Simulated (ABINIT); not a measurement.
# SnTe (Fm-3m) in ABINIT: notebook

The runs below take SnTe through equation of state, with BP86, HCTH407.

Everything below comes from runs of ABINIT 10.8.3 (patched build). Logs are shortened: lines on timing, memory, paths and dates and some standing lists are left out, and cuts for length are marked. The log counts tension as positive stress, the text compression.

## 1. The structure

It takes space group Fm-3m (No. 225, cubic). Conventional cell: a = 6.302 Å, b = 6.302 Å, c = 6.302 Å, α = 90.00°, β = 90.00°, γ = 90.00°. Around Te (site symmetry m-3m) lie 6 Sn at 3.15 Å. Sn (site symmetry m-3m) has 6 Te at 3.15 Å as nearest neighbours.

## 2. Equation of state, BP86

File run.abi:

```
# Datasets: one volume each
ndtset 7
getwfk -1
scalecart1 3*0.9795861087
scalecart2 3*0.9864848297
scalecart3 3*0.9932883884
scalecart4 3*1.0000000000
scalecart5 3*1.0066227096
scalecart6 3*1.0131594038
scalecart7 3*1.0196128224

# Pseudopotentials
pp_dirpath "./"
pseudos "Te.GGA_PBE-JTH.xml, Sn.GGA_PBE-JTH_sp.xml"

# Structure
acell 3*1.0 Angstrom
rprim
     0.0000000000     3.1508500000     3.1508500000
     3.1508500000     0.0000000000     3.1508500000
     3.1508500000     3.1508500000     0.0000000000
ntypat 2
znucl 52 50
natom 2
typat 1 2
xred
     0.5000000000     0.5000000000     0.5000000000
     0.0000000000     0.0000000000     0.0000000000

# Plane-wave basis
ecut 15.0
pawecutdg 30.0

# k points
kptopt 1
ngkpt 7 7 7
nshiftk 1
shiftk 0.0 0.0 0.0

# Exchange and correlation
ixc -106132

# Bands and occupations
nband 9
occopt 3
tsmear 0.05 eV

# SCF cycle
nstep 100
tolvrs 1.0e-9

# Output
iomode 3
prtwf 1
prtden 0
prteig 0
prtebands 0
```

Potentials or basis: JTH PAW PBE v2.0 sp.

Command:

```sh
$ abinit run.abi > log 2>&1
```

run.abo:

```text
.Version 10.8.3 of ABINIT
 DATASET    1 : space group Fm -3 m (#225); Bravais cF (face-center cubic)
================================================================================
 Values of the parameters that define the memory need for DATASET  1.
     intxc =       0    ionmov =       0      iscf =      17    lmnmax =      13
     lnmax =       5     mgfft =      30  mpssoang =       3    mqgrid =    3001
     natom =       2  nloc_mem =       2    nspden =       1   nspinor =       1
    nsppol =       1      nsym =      48    n1xccc =       1    ntypat =       2
    occopt =       3   xclevel =       2
       mpw =        1117          nfft =       27000          nkpt =          20
 PAW method is used; the additional fine FFT grid is defined by:
   mgfftf=        45    nfftf =     91125
================================================================================
================================================================================
[... 71 lines left out ...]
 DATASET    7 : space group Fm -3 m (#225); Bravais cF (face-center cubic)
================================================================================
 Values of the parameters that define the memory need for DATASET  7.
     intxc =       0    ionmov =       0      iscf =      17    lmnmax =      13
     lnmax =       5     mgfft =      30  mpssoang =       3    mqgrid =    3001
     natom =       2  nloc_mem =       2    nspden =       1   nspinor =       1
    nsppol =       1      nsym =      48    n1xccc =       1    ntypat =       2
    occopt =       3   xclevel =       2
       mpw =        1267          nfft =       27000          nkpt =          20
 PAW method is used; the additional fine FFT grid is defined by:
   mgfftf=        45    nfftf =     91125
================================================================================
================================================================================

--------------------------------------------------------------------------------
------------- Echo of variables that govern the present computation ------------
--------------------------------------------------------------------------------
 -outvars: echo values of preprocessed input variables --------
            acell      1.8897261259E+00  1.8897261259E+00  1.8897261259E+00 Bohr
              amu      1.27600000E+02  1.18710000E+02
             ecut      1.50000000E+01 Hartree
           getwfk          -1
              ixc     -106132
           jdtset        1    2    3    4    5    6    7
         kptrlatt        7    0    0      0    7    0      0    0    7
          kptrlen1     5.77407275E+01
          kptrlen2     5.81473658E+01
          kptrlen3     5.85483948E+01
          kptrlen4     5.89440040E+01
          kptrlen5     5.93343730E+01
          kptrlen6     5.97196720E+01
          kptrlen7     6.01000623E+01
            natom           2
            nband           9
           ndtset           7
            ngfft          30      30      30
          ngfftdg          45      45      45
             nkpt          20
[... 110 lines left out ...]

--- Pseudopotential description ------------------------------------------------
- pspini: atom type   1  psp file is ./Te.GGA_PBE-JTH.xml
 Pseudopotential format is: paw10
 basis_size (lnmax)=  4 (lmn_size=  8), orbitals=   0   0   1   1
 Spheres core radius: rc_sph= 2.31107438
 Shapefunction is SIN type: shapef(r)=[sin(pi*r/rshp)/(pi*r/rshp)]**2
 Radius for shape functions =  2.10488624
 Compensation charge density is not taken into account in XC energy/potential

- pspini: atom type   2  psp file is ./Sn.GGA_PBE-JTH_sp.xml
 Pseudopotential format is: paw10
 basis_size (lnmax)=  5 (lmn_size= 13), orbitals=   0   0   1   1   2
 Spheres core radius: rc_sph= 2.70161971
 Shapefunction is SIN type: shapef(r)=[sin(pi*r/rshp)/(pi*r/rshp)]**2
 Radius for shape functions =  2.11181860
 Compensation charge density is not taken into account in XC energy/potential

   1.38203960E+03                                ecore*ucvol(ha*bohr**3)
--------------------------------------------------------------------------------

================================================================================

--- !BeginCycle
iteration_state: {dtset: 1, }
solver: {iscf: 17, nstep: 100, nline: 4, wfoptalg: 10, }
tolerances: {tolvrs: 1.00E-09, }
...
[... 1202 lines left out ...]
-Cartesian components of stress tensor (GPa)         [Pressure=  4.0607E-02 GPa]
- sigma(1 1)= -4.06072749E-02  sigma(3 2)=  0.00000000E+00
- sigma(2 2)= -4.06072749E-02  sigma(3 1)=  0.00000000E+00
- sigma(3 3)= -4.06072749E-02  sigma(2 1)=  0.00000000E+00

== END DATASET(S) ==============================================================
================================================================================

 -outvars: echo values of variables after computation  --------
            acell      1.8897261259E+00  1.8897261259E+00  1.8897261259E+00 Bohr
           etotal1    -1.1978560219E+01
           etotal2    -1.1980197060E+01
           etotal3    -1.1981468317E+01
           etotal4    -1.1982411352E+01
           etotal5    -1.1983051574E+01
           etotal6    -1.1983422812E+01
           etotal7    -1.1983552930E+01
            fcart1    -0.0000000000E+00 -0.0000000000E+00 -0.0000000000E+00
                      -0.0000000000E+00 -0.0000000000E+00 -0.0000000000E+00
            fcart2    -0.0000000000E+00 -0.0000000000E+00 -0.0000000000E+00
                      -0.0000000000E+00 -0.0000000000E+00 -0.0000000000E+00
            fcart3    -0.0000000000E+00 -0.0000000000E+00 -0.0000000000E+00
                      -0.0000000000E+00 -0.0000000000E+00 -0.0000000000E+00
            fcart4    -0.0000000000E+00 -0.0000000000E+00 -0.0000000000E+00
                      -0.0000000000E+00 -0.0000000000E+00 -0.0000000000E+00
            fcart5    -0.0000000000E+00 -0.0000000000E+00 -0.0000000000E+00
                      -0.0000000000E+00 -0.0000000000E+00 -0.0000000000E+00
[... 38 lines left out ...]
                       0.0000000000E+00  0.0000000000E+00  0.0000000000E+00
           xangst1     3.0865288906E+00  3.0865288906E+00  3.0865288906E+00
                       0.0000000000E+00  0.0000000000E+00  0.0000000000E+00
           xangst2     3.1082657257E+00  3.1082657257E+00  3.1082657257E+00
                       0.0000000000E+00  0.0000000000E+00  0.0000000000E+00
           xangst3     3.1297027186E+00  3.1297027186E+00  3.1297027186E+00
                       0.0000000000E+00  0.0000000000E+00  0.0000000000E+00
           xangst4     3.1508500000E+00  3.1508500000E+00  3.1508500000E+00
                       0.0000000000E+00  0.0000000000E+00  0.0000000000E+00
           xangst5     3.1717171645E+00  3.1717171645E+00  3.1717171645E+00
                       0.0000000000E+00  0.0000000000E+00  0.0000000000E+00
           xangst6     3.1923133075E+00  3.1923133075E+00  3.1923133075E+00
                       0.0000000000E+00  0.0000000000E+00  0.0000000000E+00
           xangst7     3.2126470615E+00  3.2126470615E+00  3.2126470615E+00
                       0.0000000000E+00  0.0000000000E+00  0.0000000000E+00
             xred      5.0000000000E-01  5.0000000000E-01  5.0000000000E-01
                       0.0000000000E+00  0.0000000000E+00  0.0000000000E+00
 Calculation completed.
```

It took 48 s on 1 thread of Intel Xeon Platinum 8488C (Sapphire Rapids), shared host; peak memory 0.14 GiB.

Results:

```
Equilibrium volume : 33.20 Å³/atom (rough: see the caveat)
Bulk modulus       : 41 GPa (rough)
```

Energy against volume, from the lowest point:
| volume (Å³/atom) | energy (meV/atom) |
| --- | --- |
| 29.404 | 67.93 |
| 30.030 | 45.66 |
| 30.656 | 28.36 |
| 31.281 | 15.53 |
| 31.907 | 6.82 |
| 32.532 | 1.77 |
| 33.158 | 0.00 |

Caveat: the cutoff is too short for stress, so the log's stress isn't used; pressures at fixed basis lie under the slope of the energies; this odd mesh misses L, where the gap lies, so gap, dielectric constants and Born charges aren't listed; the minimum lies near or beyond the end of the volumes run; the PAW data sets were made with another functional, which shifts forces and pressure a little; this set keeps more shells in the core, which shifts pressures and gaps. The run has no spin-orbit coupling, so splittings on Te are missing.

## 3. Equation of state, HCTH407

Changes to run.abi since step 2:

```diff
@@ -16,7 +16,7 @@
 # Structure
-acell 3*1.0 Angstrom
+acell 4.455974803 4.455974803 4.455974803 Angstrom
 rprim
-     0.0000000000     3.1508500000     3.1508500000
-     3.1508500000     0.0000000000     3.1508500000
-     3.1508500000     3.1508500000     0.0000000000
+     0.0000000000     0.7071067812     0.7071067812
+     0.7071067812     0.0000000000     0.7071067812
+     0.7071067812     0.7071067812     0.0000000000
 ntypat 2
@@ -40,3 +40,3 @@
 # Exchange and correlation
-ixc -106132
+ixc 27
```

Potentials or basis: JTH PAW PBE v2.0 sp.

Command:

```sh
$ abinit run.abi > log 2>&1
```

run.abo:

```text
.Version 10.8.3 of ABINIT
 DATASET    1 : space group Fm -3 m (#225); Bravais cF (face-center cubic)
================================================================================
 Values of the parameters that define the memory need for DATASET  1.
     intxc =       0    ionmov =       0      iscf =       7    lmnmax =      13
     lnmax =       5     mgfft =      30  mpssoang =       3    mqgrid =    3001
     natom =       2  nloc_mem =       2    nspden =       1   nspinor =       1
    nsppol =       1      nsym =      48    n1xccc =       1    ntypat =       2
    occopt =       3   xclevel =       2
       mpw =        1117          nfft =       27000          nkpt =          20
 PAW method is used; the additional fine FFT grid is defined by:
   mgfftf=        45    nfftf =     91125
================================================================================
================================================================================
[... 71 lines left out ...]
 DATASET    7 : space group Fm -3 m (#225); Bravais cF (face-center cubic)
[... 1458 lines left out ...]
                      -0.0000000000E+00 -0.0000000000E+00 -0.0000000000E+00
            fcart5    -0.0000000000E+00 -0.0000000000E+00 -0.0000000000E+00
                      -0.0000000000E+00 -0.0000000000E+00 -0.0000000000E+00
[... 38 lines left out ...]
                       0.0000000000E+00  0.0000000000E+00  0.0000000000E+00
           xangst1     3.0865288907E+00  3.0865288907E+00  3.0865288907E+00
                       0.0000000000E+00  0.0000000000E+00  0.0000000000E+00
           xangst2     3.1082657257E+00  3.1082657257E+00  3.1082657257E+00
                       0.0000000000E+00  0.0000000000E+00  0.0000000000E+00
           xangst3     3.1297027186E+00  3.1297027186E+00  3.1297027186E+00
                       0.0000000000E+00  0.0000000000E+00  0.0000000000E+00
           xangst4     3.1508500001E+00  3.1508500001E+00  3.1508500001E+00
                       0.0000000000E+00  0.0000000000E+00  0.0000000000E+00
           xangst5     3.1717171646E+00  3.1717171646E+00  3.1717171646E+00
                       0.0000000000E+00  0.0000000000E+00  0.0000000000E+00
           xangst6     3.1923133075E+00  3.1923133075E+00  3.1923133075E+00
                       0.0000000000E+00  0.0000000000E+00  0.0000000000E+00
           xangst7     3.2126470615E+00  3.2126470615E+00  3.2126470615E+00
                       0.0000000000E+00  0.0000000000E+00  0.0000000000E+00
             xred      5.0000000000E-01  5.0000000000E-01  5.0000000000E-01
                       0.0000000000E+00  0.0000000000E+00  0.0000000000E+00
 Calculation completed.
```

It took 64 s on 1 thread of Intel Xeon Platinum 8488C (Sapphire Rapids), shared host; peak memory 0.14 GiB.

Results:

```yaml
Equilibrium_volume: "34.58 Å³/atom (rough: see the caveat)"
Bulk_modulus: 32 GPa (rough)
```

Energy against volume, from the lowest point:
```csv
volume (Å³/atom),energy (meV/atom)
29.404,97.06
30.030,70.73
30.656,48.97
31.281,31.42
31.907,17.60
32.532,7.25
33.158,0.00
```

Caveat: the cutoff is too short for stress, so the log's stress isn't used; pressures at fixed basis lie under the slope of the energies; this odd mesh misses L, where the gap lies, so gap, dielectric constants and Born charges aren't listed; the minimum lies near or beyond the end of the volumes run; the PAW data sets were made with another functional, which shifts forces and pressure a little; this set keeps more shells in the core, which shifts pressures and gaps. Spin-orbit coupling is left out, which matters for the levels of Te.
